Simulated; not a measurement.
Crystal: Te3As2 (Kalgoorlieite).

```
CELL_PARAMETERS angstrom
7.17865 -2.00995 0.00000
7.17865 2.00995 0.00000
-0.88117 0.00000 9.85970
ATOMIC_POSITIONS crystal
Te 0.62560 0.62560 0.96450
Te 0.37440 0.37440 0.03550
Te 0.22230 0.22230 0.66100
Te 0.77770 0.77770 0.33900
Te 0.97110 0.97110 0.71320
Te 0.02890 0.02890 0.28680
As 0.38670 0.38670 0.55940
As 0.61330 0.61330 0.44060
As 0.79740 0.79740 0.85920
As 0.20260 0.20260 0.14080
```

Below is the output of the program for this cell. Logs are shortened: lines on timing, memory, paths and dates and some standing lists are left out, and cuts for length are marked.

```text
Warning: RAYON_NUM_THREADS=8 ignored (pool sized by the plan → 8); use --threads N
LAPW: plane waves up to 8.067 Å⁻¹, error target 2.0e-3 eV per atom; small_component_spin mean_spin; As in spheres of 1.287 Å, 23 of its electrons in bands, Dirac shells []; Te in spheres of 1.360 Å, 24 of its electrons in bands, Dirac shells [] (how accurate: hamiltonian.pseudopotentials.lapw.basis_error, Limitations)
[... 74 lines left out ...]
  k-point 2: bands = ["-180.3759", "-180.3759", "-180.3646", "-180.3646", "-152.7664", "-152.7664", "-152.6278", "-152.6278", "-152.6225", "-152.6225", "-121.8990", "-121.8990", "-121.8968", "-121.8968", "-121.8895", "-121.8895", "-121.8814", "-121.8814", "-121.8733", "-121.8733", "-121.8283", "-121.8283", "-101.6977", "-101.6977", "-101.6727", "-101.6727", "-101.5795", "-101.5795", "-101.5753", "-101.5753", "-101.5132", "-101.5132", "-101.5054", "-101.5054", "-101.4964", "-101.4964", "-101.4887", "-101.4887", "-101.4646", "-101.4646", "-27.0671", "-27.0670", "-27.0588", "-27.0588", "-26.9721", "-26.9719", "-26.9517", "-26.9514", "-26.9363", "-26.9359", "-26.9315", "-26.9310", "-26.8999", "-26.8979", "-26.8786", "-26.8775", "-26.8730", "-26.8660", "-26.8604", "-26.8593", "-26.8522", "-26.8515", "-26.8510", "-26.8506", "-26.8441", "-26.8437", "-26.8051", "-26.8034", "-26.8006", "-26.7999", "-26.2557", "-26.2554", "-26.2547", "-26.2546", "-26.2468", "-26.2468", "-26.2437", "-26.2435", "-26.2407", "-26.2374", "-26.2267", "-26.2259", "-26.2257", "-26.2251", "-26.2110", "-26.2099", "-26.2027", "-26.2022", "-26.1908", "-26.1903", "-3.6000", "-2.6123", "-2.4894", "-1.1914", "-0.8443", "-0.5922", "0.4828", "1.2766", "1.4183", "2.1919", "5.0073", "6.3179", "6.4520", "6.7493", "6.9877", "7.0532", "7.3235", "7.5920", "7.9380", "8.8451", "9.1197", "9.3320", "9.4621", "9.7187", "10.0177", "10.1893", "10.4122", "10.7068", "12.0415", "12.2031", "12.3511", "12.6379", "12.8465", "12.9657", "13.2507", "13.3197", "13.7475", "13.9692", "14.1982", "14.2494", "15.5869", "16.5728", "17.0113", "17.1479", "17.3765", "17.5237", "18.0467", "18.4237", "19.0244", "19.2076", "19.3446", "19.7492"]
  k-point 43: bands = ["-180.3759", "-180.3759", "-180.3646", "-180.3646", "-152.7664", "-152.7664", "-152.6278", "-152.6278", "-152.6225", "-152.6225", "-121.8990", "-121.8990", "-121.8968", "-121.8968", "-121.8895", "-121.8895", "-121.8814", "-121.8814", "-121.8733", "-121.8733", "-121.8283", "-121.8283", "-101.6977", "-101.6977", "-101.6727", "-101.6727", "-101.5795", "-101.5795", "-101.5753", "-101.5753", "-101.5132", "-101.5132", "-101.5054", "-101.5054", "-101.4964", "-101.4964", "-101.4887", "-101.4887", "-101.4646", "-101.4646", "-27.0671", "-27.0670", "-27.0588", "-27.0588", "-26.9721", "-26.9720", "-26.9515", "-26.9511", "-26.9345", "-26.9345", "-26.9332", "-26.9329", "-26.9000", "-26.8979", "-26.8785", "-26.8775", "-26.8703", "-26.8686", "-26.8614", "-26.8583", "-26.8529", "-26.8511", "-26.8506", "-26.8506", "-26.8441", "-26.8437", "-26.8051", "-26.8033", "-26.8006", "-26.7999", "-26.2556", "-26.2555", "-26.2548", "-26.2545", "-26.2468", "-26.2468", "-26.2437", "-26.2435", "-26.2407", "-26.2374", "-26.2267", "-26.2259", "-26.2256", "-26.2250", "-26.2118", "-26.2091", "-26.2026", "-26.2024", "-26.1906", "-26.1904", "-3.2929", "-2.9615", "-2.4158", "-1.2650", "-1.1245", "-0.5892", "0.2216", "1.0188", "2.1896", "2.7814", "5.8114", "5.9999", "6.2656", "6.7658", "6.9506", "7.1965", "7.5585", "7.7371", "8.1314", "8.3228", "8.4153", "8.7365", "8.8923", "9.2142", "9.7557", "9.9212", "10.1732", "10.2664", "12.1279", "12.2050", "12.4204", "12.6080", "12.9503", "13.3060", "13.4410", "13.6614", "13.7899", "14.2742", "15.0979", "15.5389", "15.8594", "16.3138", "16.4029", "16.5848", "17.3682", "17.9409", "18.5057", "18.8512", "19.6328", "19.8994", "19.9234", "19.9689"]
```

Write the input and the command behind it.

Band structure with r2SCAN, no spin polarisation. The files as run (others can give the same):

input.yaml
```yaml
crystal:
  lattice:
    - [7.17865, -2.00995, 0.0]
    - [7.17865, 2.00995, 0.0]
    - [-0.8811692412, 0.0, 9.859702925]
  atoms:
    - { symbol: Te, position: [0.6256, 0.6256, 0.9645] }
    - { symbol: Te, position: [0.3744, 0.3744, 0.0355] }
    - { symbol: Te, position: [0.2223, 0.2223, 0.661] }
    - { symbol: Te, position: [0.7777, 0.7777, 0.339] }
    - { symbol: Te, position: [0.9711, 0.9711, 0.7132] }
    - { symbol: Te, position: [0.0289, 0.0289, 0.2868] }
    - { symbol: As, position: [0.3867, 0.3867, 0.5594] }
    - { symbol: As, position: [0.6133, 0.6133, 0.4406] }
    - { symbol: As, position: [0.7974, 0.7974, 0.8592] }
    - { symbol: As, position: [0.2026, 0.2026, 0.1408] }
kpoints:
  mp_grid: { grid: [7, 7, 3] }
  band_path:
    path:
      - [0.0, 0.0, 0.0]
      - [0.5, 0.5, -1.0]
      - [0.0635098875, 0.0635098875, -1.3850471493]
      - [0.5, 0.5, -0.5]
      - [0.7327953914, 0.2672046086, -0.5]
    npoints: 8
scf:
  occupations: { method: fermi_dirac, width: 0.05 }
hamiltonian:
  xc: r2scan
  pseudopotentials: { kind: all_electron, lapw: { basis_error: 0.002 } }
output:
  forces: true
  stress: true
  eigenvalues: true
```

Potentials or basis: all-electron LAPW, scalar-relativistic.
The run is started by
```sh
$ dft run input.yaml --threads 8 --pin off --max-ram 24576MiB --backend cpu --events-out ev --progress --plain --runs-dir out
```

Caveat: spin-orbit coupling is left out, which moves the levels of the heavy elements.

The r2SCAN band structure behind this (10 atoms in its input) took 65 s of wall time on 8 threads of AMD EPYC 7R13 (Zen 3), with a peak memory of 3 GiB. The host was shared, so the time is rough. The program was a development build.
